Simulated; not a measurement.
# GaSb: relaxation and set-up runs, part 2 of 2

Aim: relax GaSb, then run the references that a scan would need.

DFT PBEsol, scalar-relativistic, plane waves, PAW. Earlier steps stand in the parts before.

### 4 Changing settings: ecutwfc 350 eV, scf.algorithm density_mixing

Input file input.yaml:

```yaml
crystal:
  lattice:
    - [-2.7165073684, 2.7165073684, 1.5482526358]
    - [2.7165073684, -2.7165073684, 1.5482526358]
    - [2.7165073684, 2.7165073684, -1.5482526358]
  atoms:
    - { symbol: Ga, position: [0.25, 0.75, 0.5] }
    - { symbol: Sb, position: [0.0, 0.0, 0.0] }
basis:
  ecutwfc: "350 eV"
kpoints:
  mp_grid: { grid: [16, 16, 16] }
hamiltonian:
  xc: pbesol
scf:
  occupations: { method: gaussian, width: 0.1 }
  algorithm: density_mixing
output:
  forces: true
  eigenvalues: true
  stress: true
```

Command:

```console
$ dft run input.yaml --threads 1 --pin off --max-ram 2048MiB --backend cpu --events-out ev --progress --plain --runs-dir out
```

What it wrote, shortened:

```text
Warning: basis.ecutwfc = 350 eV is below the records' recommended 420 eV, and the density's cutoff is lower with it unless basis.ecutrho_ratio is high enough to keep the records' density cutoff: compare with a run at a higher cutoff
Warning: RAYON_NUM_THREADS=1 ignored (pool sized by the plan → 1); use --threads N
[...]
Pseudopotentials: kind: paw
Pseudopotential: Ga, paw, valence charge 13, recommended cutoff 420 eV (normal), Ga.paw
Pseudopotential: Sb, paw, valence charge 15, recommended cutoff 420 eV (normal), Sb.paw
Functional definition: PBEsol
[...]
Crystal: 2 atoms, lattice volume = 45.701 Å³
Basis set: ecut = 350 eV, 689 PW (Γ), exchange–correlation on 54×54×54 points (8 copies of the dense FFT grid, shifted against one another)
Bands: 18, of which v1, the nominal top of the filled ones, is band 14 counted from 1 (13 counted from 0)
Symmetry: 8 space group operations
Space group: I-4m2 (ITA 119), of the structure as read, at distance tolerance 3.6e-5 Å
k-points: 349 of 4096 (time reversal used)
[...]
SCF iter   1: F=—  HF=-10151.257257 eV  |F-HF|=—  |Δ(HF+E_count)|=         —  Δρ=2.88e-3  dr2=3.05e-3  ethr=1.77e-3  ⟨swp⟩=5.5  Hψ=30043  notcnv=0
[...]
SCF iter   7: F=-10151.254471 eV  HF=-10151.254471 eV  |F-HF|=1.23e-9  |Δ(HF+E_count)|=   9.42e-8  Δρ=3.04e-6  dr2=4.49e-9  ethr=3.57e-10  ⟨swp⟩=5.8  Hψ=28848  notcnv=0
[...]
SCF converged after 7 iterations
Free energy (F): -10151.254471 eV
[...]
E sigma→0 (E₀):  -10151.252518 eV
Entropy (-TS):   -0.003906 eV (-1.953 meV/atom)
Fermi energy:    10.593131 eV
[...]
--- Forces (eV/Å), atoms counted from 1 ---
  atom   1  Ga     0.00000000    -0.00000000     0.00000000
  atom   2  Sb    -0.00000000     0.00000000     0.00000000
[...]
--- Stress (GPa, compression-positive) ---
        0.028992       0.000000       0.000000
        0.000000       0.028992       0.000000
        0.000000       0.000000       0.007417
  P = ⅓ Tr σ = 0.0218 GPa (0.218 kbar)
--- Band table (eV; the first three rows and the last of 349) ---
  k-point 0: bands = ["-18.4319", "-18.3022", "-18.3022", "-18.2977", "-18.2942", "-4.3817", "-4.2855", "-4.2814", "-4.2442", "-4.2442", "-1.7729", "7.6763", "8.5500", "8.5500", "13.8609", "16.1182", "17.9222", "17.9222"]
[...]
```

It took 17 s on 1 thread of AMD EPYC 7R43 (Zen 3), shared host; peak memory 0.65 GiB.

| run | ending | energy change | pressure (GPa) | gap (eV) | force (eV/Å) | cycles | time |
| --- | --- | --- | --- | --- | --- | --- | --- |
| step 3 | converged | 0 | 0.0 | 0.00 | 0.00 | - | 2.7 min |
| variant | converged | +4.4 meV/atom | 0.0 | 0.00 | 0.00 | 7 | 17 s |

Changing the cutoff and solver moves the energy by +4.4 meV/atom. The lower cutoff gives the higher energy: the smaller basis describes the state less well. The log warns that the cutoff is under what these potentials recommend, so the shift is basis error. The variant is not converged in its settings.

### 5 Reference cell

Input file input.yaml:

```yaml
crystal:
  lattice:
    - [-2.7165073684, 2.7165073684, 1.5482526358]
    - [2.7165073684, -2.7165073684, 1.5482526358]
    - [2.7165073684, 2.7165073684, -1.5482526358]
  atoms:
    - { symbol: Ga, position: [0.25, 0.75, 0.5] }
    - { symbol: Sb, position: [0.0, 0.0, 0.0] }
basis:
  ecutwfc: 420
kpoints:
  mp_grid: { grid: [16, 16, 16] }
hamiltonian:
  xc: pbesol
scf:
  occupations: { method: gaussian, width: 0.15 }
output:
  forces: true
  stress: true
  eigenvalues: true
```

Command:

```console
$ dft run input.yaml --threads 1 --pin off --max-ram 2048MiB --backend cpu --events-out ev --progress --plain --runs-dir out
```

What it wrote, shortened:

```text
Warning: RAYON_NUM_THREADS=1 ignored (pool sized by the plan → 1); use --threads N
[...]
[... 4 set-up lines as earlier in the session ...]
[...]
Crystal: 2 atoms, lattice volume = 45.701 Å³
Basis set: ecut = 420 eV, 893 PW (Γ), exchange–correlation on 60×60×60 points (8 copies of the dense FFT grid, shifted against one another)
Bands: 18, of which v1, the nominal top of the filled ones, is band 14 counted from 1 (13 counted from 0)
[... 2 set-up lines as earlier in the session ...]
k-points: 349 of 4096 (time reversal used)
[...]
SCF iter   1: F=—  HF=-10151.268263 eV  |F-HF|=—  |Δ(HF+E_count)|=         —  Δρ=2.82e-3  dr2=2.98e-3  ethr=1.77e-3  ⟨swp⟩=5.2  Hψ=29873  notcnv=0
[...]
SCF iter   7: F=-10151.265677 eV  HF=-10151.265677 eV  |F-HF|=2.53e-9  |Δ(HF+E_count)|=   5.03e-8  Δρ=4.24e-6  dr2=8.35e-9  ethr=3.57e-10  ⟨swp⟩=5.4  Hψ=28502  notcnv=0
[...]
SCF converged after 7 iterations
Free energy (F): -10151.265677 eV
[...]
E sigma→0 (E₀):  -10151.261322 eV
Entropy (-TS):   -0.008711 eV (-4.355 meV/atom)
Fermi energy:    10.595841 eV
[...]
--- Forces (eV/Å), atoms counted from 1 ---
  atom   1  Ga     0.00000000    -0.00000000    -0.00000000
  atom   2  Sb    -0.00000000     0.00000000     0.00000000
[...]
--- Stress (GPa, compression-positive) ---
        0.007225       0.000000       0.000000
        0.000000       0.007225       0.000000
        0.000000       0.000000       0.023915
  P = ⅓ Tr σ = 0.0128 GPa (0.128 kbar)
--- Band table (eV; the first three rows and the last of 349) ---
  k-point 0: bands = ["-18.4289", "-18.2994", "-18.2994", "-18.2947", "-18.2913", "-4.3711", "-4.2746", "-4.2708", "-4.2338", "-4.2338", "-1.7728", "7.6767", "8.5496", "8.5496", "13.8599", "16.1162", "17.9204", "17.9204"]
[...]
```

It took 23 s on 1 thread of AMD EPYC 7R43 (Zen 3), shared host; peak memory 0.7 GiB.

### 6 Zone-centre phonons by finite displacements

input.yaml, as its differences from that of step 5:

```diff
@@ -17,4 +17,8 @@
 output:
-  forces: true
-  stress: true
   eigenvalues: true
+phonons:
+  method: fd
+  supercell: [1, 1, 1]
+  amplitude: 0.02
+  eigenvectors: true
+  dielectric: false
```

Command:

```console
$ dft run input.yaml --threads 1 --pin off --max-ram 2048MiB --backend cpu --events-out ev --progress --plain --runs-dir out
```

What it wrote, shortened:

```text
Warning: RAYON_NUM_THREADS=1 ignored (pool sized by the plan → 1); use --threads N
[...]
[... 4 set-up lines as earlier in the session ...]
[...]
Crystal: 2 atoms, lattice volume = 45.701 Å³
Basis set: ecut = 420 eV, 893 PW (Γ), exchange–correlation on 60×60×60 points (8 copies of the dense FFT grid, shifted against one another)
Bands: 18, of which v1, the nominal top of the filled ones, is band 14 counted from 1 (13 counted from 0)
[... 1 set-up line as earlier in the session ...]
k-points: 349 of 4096 (time reversal used)
[...]
SCF iter   1: F=—  HF=-10151.268263 eV  |F-HF|=—  |Δ(HF+E_count)|=         —  Δρ=2.82e-3  dr2=2.98e-3  ethr=1.77e-3  ⟨swp⟩=5.2  Hψ=29873  notcnv=0
[...]
Symmetry: 2 space group operations
[...]
  atom   2  Sb    -0.00000000     0.00000000     0.00000000
[...]
--- Band table (eV; the first three rows and the last of 349) ---
  k-point 0: bands = ["-18.4290", "-18.2995", "-18.2995", "-18.2948", "-18.2915", "-4.3712", "-4.2747", "-4.2708", "-4.2339", "-4.2339", "-1.7728", "7.6766", "8.5496", "8.5496", "13.8599", "16.1162", "17.9204", "17.9204"]
[...]
--- Phonons: 4 displaced members + reference (amplitude 0.02 Å, Σ member SCF iterations 30) ---
  symmetry images taken by strict's conditions (phonons.symmetry_images: auto; settled by no image being taken that strict refuses)
  ASR residual: 1.190e-5 → 0.000e0 eV/Å²; symmetrization residual: 1.620e-5 eV/Å²
  largest component of a force at the reference: 1.6e-16 eV/Å
  ASR residual per site (eV/Å²): 1.19e-5 1.10e-5
  Γ frequencies (cm⁻¹): 0.00 0.00 0.00 58.65 150.16 150.16
  density of states and harmonic sums: on the 23×23×16 q-mesh, interpolated from the force constants of a 1×1×1 supercell (no non-analytic term)
  largest difference from the sums on the solved wave vectors: F 7.13e-1 eV, S 9.71e-4 and C_V 2.58e-4 eV/K
[...]
```

It took 4.2 min on 1 thread of AMD EPYC 7R43 (Zen 3), shared host; peak memory 1.4 GiB.

The modes, lowest first (cm⁻¹, without the LO–TO term): 1: 0, 2: 0, 3: 0, 4: 59, 5: 150, 6: 150. Three modes near zero are the rigid translations.

### 7 Outcome

The summary covers parts 1 to 2. Changes of volume or cell count from the first structure of part 1.

```
                                                                      quantity                                                                      value
                                                   relaxed cell (conventional)  a = 5.433 Å, b = 5.433 Å, c = 3.097 Å, α = 90.00°, β = 90.00°, γ = 90.00°
                                                          space group (0.01 Å)                                                            I-4m2 (No. 119)
                                                                        volume                                                              22.85 Å³/atom
       formation energy (elements from runs with the same settings, not shown)                                                              +0.01 eV/atom
                                                                         modes                                                       6 from 0 to 150 cm⁻¹
                                                               gap on the mesh                                                               none (metal)
step 4, run with ecutwfc 350 eV, scf.algorithm density_mixing (against step 3)                                                              +4.4 meV/atom
```

The relaxed volume is 5.3 % smaller than at the start. No mode of this cell is imaginary beyond 10 cm⁻¹; other wave vectors were not probed. The runs treat Sb without spin-orbit coupling.
